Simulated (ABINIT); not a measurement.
The system is TaRu.

```
Ta Ru
1.0
     3.18700    0.00000    0.00000
     0.00000    3.18700    0.00000
     0.00000    0.00000    3.18700
Ta Ru
1 1
Direct
  0.50000 0.50000 0.50000
  0.00000 0.00000 0.00000
```

Base run:

* Program: ABINIT 10.8.3 (patched build)
* Functional: LDA
* Potentials or basis: JTH PAW PBE v2.0
* Cutoff: 626 eV
* k mesh: 8 × 8 × 8
* Occupations: fermi-dirac, width 0.05 eV
* Spin: no spin polarisation

Its results: band gap on the k mesh none (metal or under the smearing width); pressure -15.5 GPa.

The run is repeated on the same cell with these changes: functional from LDA to r2SCAN. What comes out?

Band gap on the k mesh none (metal or under the smearing width); pressure -6.9 GPa.

Caveats: the PAW data sets were made with another functional, which shifts forces and pressure a little; spin-orbit coupling is left out, which moves the levels of the heavy elements.

Wall time of the runs with 2 atoms in the input: LDA band structure, 56 s; r2SCAN band structure, 3.5 min. They ran on one thread of Arm Neoverse V1. Launch command: `abinit run.abi > log 2>&1`. This isn't a like-for-like benchmark. The hosts were shared with other jobs.
